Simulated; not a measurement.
Input and command of a calculation (plane waves; scalar-relativistic PAW potentials unless the input names others):

```yaml
crystal:
  lattice:
    - [3.1682734759, 3.1682734759, -4.4631407588]
    - [-3.1682734759, 3.1682734759, 4.4631407588]
    - [3.1682734759, -3.1682734759, 4.4631407588]
  atoms:
    - { symbol: Si, position: [0.5, 0.5, 0.5] }
    - { symbol: Al, position: [0.5, 0.0, 0.0] }
    - { symbol: Al, position: [0.0, -0.0024339047, 0.4975660953] }
    - { symbol: Al, position: [0.0, 0.5024339047, 0.0024339047] }
    - { symbol: Ga, position: [0.5056522669, 0.5028261335, 0.0028261335] }
    - { symbol: Ga, position: [0.4943477331, -0.0028261335, 0.4971738665] }
    - { symbol: Ga, position: [0.0, -0.0028261335, 0.0028261335] }
    - { symbol: Ga, position: [0.0, 0.5028261335, 0.4971738665] }
    - { symbol: "N", position: [0.2618176734, 0.3748733824, 0.6130557089] }
    - { symbol: "N", position: [0.2497458433, 0.8686687796, 0.1189229364] }
    - { symbol: "N", position: [0.7381823266, 0.8512380355, 0.6130557089] }
    - { symbol: "N", position: [0.7502541567, 0.3691770931, 0.1189229364] }
    - { symbol: "N", position: [0.2618176734, 0.3869442911, 0.1487619645] }
    - { symbol: "N", position: [0.2497458433, 0.8810770636, 0.6308229069] }
    - { symbol: "N", position: [0.7502541567, 0.8810770636, 0.1313312204] }
    - { symbol: "N", position: [0.7381823266, 0.3869442911, 0.6251266176] }
  host:
    lattice:
      - [3.1682734759, 0.0, 0.0]
      - [0.0, 3.1682734759, 0.0]
      - [0.0, 0.0, 4.4631407588]
    atoms:
      - { symbol: Al, position: [0.5, 0.5, 0.5] }
      - { symbol: Ga, position: [0.0, 0.0, 0.0] }
      - { symbol: "N", position: [0.5, 0.0, 0.7382749162] }
      - { symbol: "N", position: [0.0, 0.5, 0.2617250838] }
total_charge: -1
basis:
  ecutwfc: 420
  xc_grid: 2
kpoints:
  mp_grid: { grid: [5, 4, 6], shift: [0.0, 0.0, 0.0] }
hamiltonian:
  xc: pbe
scf:
  occupations: { method: gaussian, width: 0.01 }
  max_iter: 80
output:
  forces: true
  eigenvalues: true
relax:
  adjacent_minimum: "off"
  f_tol: 0.025
  max_steps: 45
```

```bash
dft run input.yaml --threads 4 --pin off --max-ram 10240MiB --backend cpu --events-out ev --progress --plain --runs-dir out
```

Abridged log:
```
Warning: crystal.symmetry: narrowed to the stabiliser of the k-point mesh — unitary ops 8 → 1; excluded 7 operations that carry a point of the 5×4×6 mesh (shift [0, 0, 0]) off the mesh (the run samples exactly the mesh kpoints.mp_grid names, as under crystal.symmetry.detect: false, and its converged state has the mesh's symmetry, not the crystal's; ε∞, the Born charges and the force constants of a linear response (`dielectric:` by the response, `phonons.method: dfpt`) are averaged over those of the crystal's operations that the state keeps within a tolerance, where `mesh_tensors`, `unaveraged_ ...
Basis set: ecut = 420 eV, 3495 PW (Γ), exchange–correlation on 90×90×90 points (8 copies of the dense FFT grid, shifted against one another)
Bands: 69, of which v1, the nominal top of the filled ones, is band 53 counted from 1 (52 counted from 0)
Symmetry: 1 space group operations
k-points: 62 of 120 (time reversal used)
SCF iter   1: F=—  HF=-20452.881478 eV  |F-HF|=—  |Δ(HF+E_count)|=         —  Δρ=3.54e-2  dr2=1.89e0  ethr=1.77e-3  ⟨swp⟩=6.6  Hψ=19242  notcnv=0  defer=186
SCF iter   2: F=—  HF=-20452.283258 eV  |F-HF|=—  |Δ(HF+E_count)|=   5.98e-1  Δρ=1.01e-2  dr2=2.54e-1  ethr=1.77e-3  ⟨swp⟩=2.1  Hψ=8196  notcnv=0  defer=553
SCF iter   3: F=—  HF=-20452.187584 eV  |F-HF|=—  |Δ(HF+E_count)|=   9.57e-2  Δρ=5.69e-3  dr2=7.43e-2  ethr=2.39e-4  ⟨swp⟩=2.0  Hψ=7160  notcnv=0  defer=553
SCF iter   4: F=—  HF=-20452.174744 eV  |F-HF|=—  |Δ(HF+E_count)|=   1.28e-2  Δρ=2.10e-3  dr2=6.58e-3  ethr=7.01e-5  ⟨swp⟩=2.5  Hψ=7237  notcnv=0  defer=553
SCF iter   5: F=—  HF=-20452.177886 eV  |F-HF|=—  |Δ(HF+E_count)|=   3.14e-3  Δρ=1.01e-3  dr2=1.12e-3  ethr=6.21e-6  ⟨swp⟩=2.0  Hψ=7917  notcnv=0  defer=553
SCF iter   6: F=—  HF=-20452.177945 eV  |F-HF|=—  |Δ(HF+E_count)|=   5.90e-5  Δρ=1.29e-4  dr2=2.95e-5  ethr=1.06e-6  ⟨swp⟩=2.5  Hψ=6939  notcnv=0  defer=553
SCF iter   7: F=-20452.177963 eV  HF=-20452.177971 eV  |F-HF|=8.20e-6  |Δ(HF+E_count)|=   2.59e-5  Δρ=7.79e-5  dr2=1.09e-5  ethr=1.47e-8  ⟨swp⟩=14.1  Hψ=20942  notcnv=0
SCF 1 converged in 7 iterations: F = -20452.177963 eV  dr2 = 1.09e-5
relax step   1: F+E_penalty+E_count = -20452.17796267 eV  Δ(F+E_penalty+E_count) = +0.000e0 eV  max|allowed force component| = 3.226e-1 eV/Å  Δτ_max = 0.0000 Å  (7 SCF iters, dr2 threshold 1.56e-5 eV, accepted)
Initial density: handed on by an earlier stage of this run
Initial wavefunctions: those handed on with the density
SCF iter   1: F=—  HF=-20452.202791 eV  |F-HF|=—  |Δ(HF+E_count)|=         —  Δρ=1.83e-3  dr2=3.44e-3  ethr=3.12e-6  ⟨swp⟩=1.9  Hψ=11125  notcnv=0  defer=557
   ...
SCF iter   6: F=—  HF=-20452.216395 eV  |F-HF|=—  |Δ(HF+E_count)|=   1.28e-5  Δρ=2.69e-5  dr2=2.43e-6  ethr=1.54e-8  ⟨swp⟩=2.0  Hψ=6941  notcnv=0  defer=562
SCF iter   7: F=-20452.216394 eV  HF=-20452.216394 eV  |F-HF|=6.86e-8  |Δ(HF+E_count)|=   1.55e-7  Δρ=7.41e-6  dr2=1.41e-7  ethr=1.79e-9  ⟨swp⟩=13.5  Hψ=19299  notcnv=0
SCF 3 converged in 7 iterations: F = -20452.216394 eV  dr2 = 1.41e-7
relax step   3: F+E_penalty+E_count = -20452.21639441 eV  Δ(F+E_penalty+E_count) = -1.429e-2 eV  max|allowed force component| = 4.189e-2 eV/Å  Δτ_max = 0.0197 Å  (7 SCF iters, dr2 threshold 1.90e-6 eV, accepted)
SCF iter   1: F=—  HF=-20452.216602 eV  |F-HF|=—  |Δ(HF+E_count)|=         —  Δρ=3.40e-4  dr2=2.27e-4  ethr=1.37e-6  ⟨swp⟩=2.4  Hψ=9200  notcnv=0  defer=558
SCF iter   2: F=—  HF=-20452.216563 eV  |F-HF|=—  |Δ(HF+E_count)|=   3.90e-5  Δρ=1.69e-4  dr2=6.79e-5  ethr=2.14e-7  ⟨swp⟩=1.0  Hψ=4960  notcnv=0  defer=558
SCF iter   3: F=—  HF=-20452.216635 eV  |F-HF|=—  |Δ(HF+E_count)|=   7.12e-5  Δρ=5.16e-5  dr2=9.17e-6  ethr=6.41e-8  ⟨swp⟩=2.2  Hψ=5575  notcnv=0  defer=558
SCF iter   4: F=—  HF=-20452.216633 eV  |F-HF|=—  |Δ(HF+E_count)|=   1.74e-6  Δρ=1.80e-5  dr2=8.92e-7  ethr=8.65e-9  ⟨swp⟩=2.0  Hψ=5263  notcnv=0  defer=558
SCF iter   5: F=—  HF=-20452.216633 eV  |F-HF|=—  |Δ(HF+E_count)|=   1.20e-7  Δρ=8.84e-6  dr2=1.85e-7  ethr=8.41e-10  ⟨swp⟩=2.0  Hψ=6807  notcnv=0  defer=558
SCF iter   6: F=-20452.216633 eV  HF=-20452.216633 eV  |F-HF|=2.23e-8  |Δ(HF+E_count)|=   8.81e-8  Δρ=3.76e-6  dr2=4.27e-8  ethr=9.43e-11  ⟨swp⟩=10.4  Hψ=18369  notcnv=0
SCF 4 converged in 6 iterations: F = -20452.216633 eV  dr2 = 4.27e-8
relax step   4: F+E_penalty+E_count = -20452.21663254 eV  Δ(F+E_penalty+E_count) = -2.381e-4 eV  max|allowed force component| = 1.546e-2 eV/Å  Δτ_max = 0.0028 Å  (6 SCF iters, accepted)
SCF converged after 6 iterations
Free energy (F): -20452.216633 eV
Harris-Foulkes:  -20452.216633 eV  (|F-HF|=2.23e-8)
Internal energy: -20452.216366 eV  (E = F + TS)
E sigma→0 (E₀):  -20452.216499 eV
Entropy (-TS):   -0.000267 eV (-0.017 meV/atom)
Fermi energy:    12.288881 eV
--- Forces (eV/Å), atoms counted from 1 ---
  atom   1  Si     0.00591506     0.01545362     0.00337251
  atom   2  Al    -0.00070087    -0.00207681     0.00259237
  atom   3  Al    -0.00022102    -0.00114698    -0.00211683
  atom   4  Al    -0.00196780     0.00522417     0.00413126
  atom   5  Ga     0.00223635     0.00345937    -0.00033774
  atom   6  Ga    -0.00861970    -0.00501009    -0.00261090
  atom   7  Ga     0.00810618    -0.00687836    -0.00295884
  atom   8  Ga    -0.00356816     0.00206369     0.00002483
  atom   9  N      0.00037591     0.00445676    -0.00807416
  atom  10  N      0.00030930     0.00374875     0.00269490
  atom  11  N     -0.00008724    -0.01490546    -0.00624902
  atom  12  N     -0.00012176    -0.00310335     0.00004090
  atom  13  N      0.00795971    -0.00388000     0.00638845
  atom  14  N      0.00534923     0.00358045    -0.00222760
  atom  15  N     -0.00316254     0.00347308    -0.00236107
  atom  16  N     -0.01183624    -0.00449063     0.00768074
--- Relaxed structure (4 steps of the walk, 4 accepted, 0 SCFs on fresh bases) ---
  F+E_penalty+E_count = -20452.21663254 eV   max|allowed force component| = 1.546e-2 eV/Å
  atoms:
    - { symbol: Si, position: [0.50026603, 0.50009985, 0.50003840] }
    - { symbol: Al, position: [0.50008649, 3.66026863e-5, -2.20829158e-5] }
    - { symbol: Al, position: [-0.00027436, -0.00160252, 0.49830087] }
    - { symbol: Al, position: [-0.00019547, 0.50116244, 0.00131572] }
    - { symbol: Ga, position: [0.49905430, 0.49954742, -0.00036393] }
    - { symbol: Ga, position: [0.50152576, 0.00080934, 0.50096860] }
    - { symbol: Ga, position: [-0.00036679, 0.00042063, -0.00042455] }
    - { symbol: Ga, position: [-0.00023313, 0.49947243, 0.50031542] }
    - { symbol: N, position: [0.26377519, 0.37407198, 0.61018789] }
    - { symbol: N, position: [0.24896483, 0.86885950, 0.11982635] }
    - { symbol: N, position: [0.73672298, 0.84685573, 0.61059477] }
    - { symbol: N, position: [0.75100787, 0.37086356, 0.11983348] }
    - { symbol: N, position: [0.26352366, 0.38949332, 0.15325648] }
    - { symbol: N, position: [0.24857986, 0.88011338, 0.62893671] }
    - { symbol: N, position: [0.75095297, 0.88003149, 0.13126827] }
    - { symbol: N, position: [0.73660976, 0.38976478, 0.62596754] }
```

One setting here is unusual or wrong in general: a mesh that breaks the symmetry (kpoints.mp_grid.grid: [5, 5, 5] → [5, 4, 6]). For this cell it did little harm to the result: the run converged in 25 SCF iterations over all its steps (reference: 23) with an energy at zero smearing 0.50 meV/atom below the reference's, largest force 0.017 eV/Å, no gap on the mesh. The program drops the symmetry operations that the mesh breaks, which leaves more k-points to solve, 62 here. A reference run from the same start on usual settings converged, and the end of its own relaxation has largest force 0.011 eV/Å, no gap on the mesh.

Time: 90 s on 4 threads of Intel(R) Xeon(R) Processor @ 2.70GHz, with other jobs on the host, peak memory 0.98 GiB.